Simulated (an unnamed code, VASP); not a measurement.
**MgZnO2: VASP beside the unnamed code**

```
Mg Zn O
1.0
     1.52687    0.88154    5.03709
    -1.52687    0.88154    5.03709
     0.00000   -1.76307    5.03709
Mg Zn O
1 1 2
Direct
  0.00000 0.00000 0.00000
  0.50000 0.50000 0.50000
  0.25863 0.25863 0.25863
  0.74137 0.74137 0.74137
```

Alike in both runs: task single point; functional PBEsol; k mesh 12 × 12 × 12; occupations gaussian, width 0.02 eV; no spin polarisation.

```csv
,VASP,unnamed code
version,VASP 6.6.1,unnamed code
potentials or method,"VASP PAW PBE potentials, release 64 (Mg, Zn, O)","scalar-relativistic, plane waves, PAW"
plane-wave cutoff (eV),520,420
valence electrons in the cell,26,34
```

The unnamed code gave:

```
gap on the k mesh at the Fermi level (eV)       : 2.03
least direct gap on the mesh (eV)               : 2.44
pressure (GPa)                                  : -9.4
largest component of the traceless stress (GPa) : 2.38
rms of the force components (eV/Å)              : 0.590
```

Q: What did VASP give for the same quantities?

A: gap on the k mesh at the Fermi level (eV): 2.02; least direct gap on the mesh (eV): 2.43; pressure (GPa): -9.3; largest component of the traceless stress (GPa): 2.32; rms of the force components (eV/Å): 0.568.

Atom by atom the forces differ by 0.022 eV/Å (rms over components). With one functional, cell and mesh, what is left measures potentials, basis and numerics. The two sets of potentials don't hold the same shells in valence.

Caveats: the PAW data sets were made with another functional, which shifts forces and pressure a little (VASP). A k mesh can miss the band edges.

Time and hardware:

- unnamed code: 23 s of wall time on 1 thread (processor not recorded), started by `dft run input.yaml --threads 1 --pin off --max-ram 1331MiB --backend cpu --events-out ev --progress --plain --runs-dir out`.

Each run was timed once on a shared host, so it is rough. A run may also have computed things that aren't shown. The unnamed code was a development build. These times show the scale of the cost.
